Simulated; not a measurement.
**LaYbS$_{3}$ in the program, settings compared**

Launch command:

```bash
dft run input.yaml --threads 1 --pin off --max-ram 2560MiB --backend cpu --events-out ev --progress --plain --runs-dir out
```

The input file (plane waves):

```yaml
crystal:
  lattice:
    - [1.99126621, 6.41053947, 0.0]
    - [1.99126621, -6.41053947, 0.0]
    - [0.0, 0.0, -9.65640794]
  atoms:
    - { symbol: Yb, position: [0.0, 0.0, 0.0] }
    - { symbol: Yb, position: [0.0, 0.0, 0.5] }
    - { symbol: S, position: [0.3585, 0.6415, 0.9389] }
    - { symbol: S, position: [0.6415, 0.3585, 0.4389] }
    - { symbol: S, position: [0.6415, 0.3585, 0.0611] }
    - { symbol: S, position: [0.3585, 0.6415, 0.5611] }
    - { symbol: S, position: [0.0835, 0.9165, 0.75] }
    - { symbol: S, position: [0.9165, 0.0835, 0.25] }
    - { symbol: La, position: [0.74651, 0.25349, 0.75] }
    - { symbol: La, position: [0.25349, 0.74651, 0.25] }
  symmetry: { tolerance: 0.0003 }
kpoints:
  mp_grid: { grid: [5, 5, 2], shift: [0, 0, 0] }
magnetization:
  spin_polarized: false
scf:
  occupations: { method: gaussian, width: 0.0153 }
hamiltonian:
  pseudopotentials: { kind: paw }
  xc: r2scan
basis:
  ecutwfc: 500
output:
  forces: true
  stress: true
  eigenvalues: true
```

Origin of the cell: a database entry, scaled a little.

Output of this run (shortened):

```
SCF iter   1: F=—  HF=-45598.291844 eV  Δρ=2.50e-2  dr2=1.75e0  dr2_τ=8.46e-2  defer=3
SCF iter   2: F=—  HF=-45600.939278 eV  Δρ=8.21e-2  dr2=1.64e1  dr2_τ=5.66e-2  defer=90  recentre
SCF iter   3: F=—  HF=-45598.339236 eV  Δρ=1.32e-2  dr2=4.47e-1  dr2_τ=2.90e-3  defer=83
SCF iter   4: F=—  HF=-45598.317307 eV  Δρ=7.08e-3  dr2=7.76e-2  dr2_τ=1.36e-3  defer=94
SCF iter   5: F=—  HF=-45598.335763 eV  Δρ=1.44e-2  dr2=5.55e-1  dr2_τ=3.20e-3  defer=94  recentre
[… 6 lines left out …]
SCF iter  12: F=—  HF=-45598.301641 eV  Δρ=1.29e-4  dr2=4.86e-5  dr2_τ=4.68e-7  defer=94
SCF iter  13: F=—  HF=-45598.301763 eV  Δρ=6.41e-5  dr2=7.55e-6  dr2_τ=1.05e-7  defer=94
SCF iter  14: F=—  HF=-45598.301764 eV  Δρ=3.32e-5  dr2=2.53e-6  dr2_τ=4.02e-8  defer=94
SCF iter  15: F=—  HF=-45598.301765 eV  Δρ=1.66e-5  dr2=5.08e-7  dr2_τ=4.26e-9  defer=94
SCF iter  16: F=-45598.301765 eV  HF=-45598.301765 eV  Δρ=6.64e-6  dr2=8.99e-8  dr2_τ=1.35e-9
SCF 1 converged in 16 iterations: F = -45598.301765 eV  dr2 = 8.99e-8
SCF converged after 16 iterations
Free energy (F): -45598.301765 eV
Harris-Foulkes:  -45598.301765 eV  (|F-HF|=8.67e-8)
Internal energy: -45598.299994 eV  (E = F + TS)
E sigma→0 (E₀):  -45598.300879 eV
Entropy (-TS):   -0.001771 eV (-0.177 meV/atom)
Fermi energy:    8.039967 eV
--- Per-component energies (eV) ---
  E_band       = -184.612197
  E_kinetic    = 1747.809037
  E_local      = -15828.942463  (includes V_loc(G=0)·N_el)
  E_nonlocal   = 1399.207002
  E_hartree    = 6829.177704
  E_xc         = -1148.300496
  E_vxc        = -1361.317347  (∫ρ·V_xc dr)
  E_paw        = -29231.391281  (= ΣΔE_a)
  E_vpaw       = 129.089733  (= ΣTr[D̂ρ^β])
  E_aug_tail   = 0.000009  (compensation charges beyond the density's cutoff)
  E_vtau       = 71.151740  (kinetic-family band-sum trace: ∫τ·v_τ [+ j·A + Jᵃ·Aᵃ] dr)
  E_ewald      = -9367.036342
  E_core_change = 1.176837  (= ΣΔE_core)
  E_smearing   = -0.001771  (= −TS)
  Σ components = -45598.301765   (vs F -45598.301765, Δ=0.00e0)
--- Forces (eV/Å), atoms counted from 1 ---
  atom   1  Yb     0.000000     0.000000     0.000000
[… 4 lines left out …]
  atom   6  S      0.000000    -0.067160    -0.101857
  atom   7  S     -0.000000     0.201857     0.000000
  atom   8  S      0.000000    -0.201857     0.000000
  atom   9  La     0.000000    -0.115634     0.000000
  atom  10  La    -0.000000     0.115634     0.000000
  max |Σ_I F_I| component: 2.78e-17 eV/Å
--- Stress (GPa, compression-positive) ---
       -1.911335       0.000000       0.000000
        0.000000      -2.114970      -0.000000
        0.000000      -0.000000      -1.896413
  P = ⅓ Tr σ = -1.9742 GPa (-19.742 kbar)
```

The same input was run again with these changes:

1. `basis.xc_grid` default → 2; `scf.lower_state_search` default → standard
2. `total_charge` default → -1
3. `scf.occupations.method` gaussian → methfessel_paxton; `scf.occupations.width` 0.0153 → 0.005; `scf.mixing.algorithm` default → anderson; `scf.mixing.beta` default → 0.3
4. `scf.mixing` default → { algorithm: anderson, beta: 0.005, ndim: 1 }; `scf.max_iter` default → 75

| run | end | SCF iterations | P (GPa) | max force component (eV/Å) | moment (μB) | ΔE(σ→0) (meV/atom) |
| --- | --- | --- | --- | --- | --- | --- |
| base | converged | 16 | -1.97 | 0.202 | – | 0 |
| 1 | converged | 16 | -1.97 | 0.202 | – | 0.04 |
| 2 | converged | 21 | – | 0.438 | – | – |
| 3 | converged | 35 | -1.97 | 0.202 | – | 0.03 |
| 4 | converged | 44 | -1.97 | 0.202 | – | 0.00 |

Energies are compared only where functional, datasets, charge and starting cell are the same.

Caveats of the base run: f shells without a U or exact exchange are poorly placed; no spin polarisation, so a magnetic state may lie lower; no spin-orbit coupling, though heavy elements are present; the k mesh is coarse if the cell is a metal.

Run 2: charged cell with a uniform background, whose pressure depends on convention.

The base run took 61 s on 1 thread of Intel(R) Xeon(R) Platinum 8375C CPU @ 2.90GHz (Ice Lake), with other jobs on the host, peak memory 1.5 GiB, from the program's own first density.
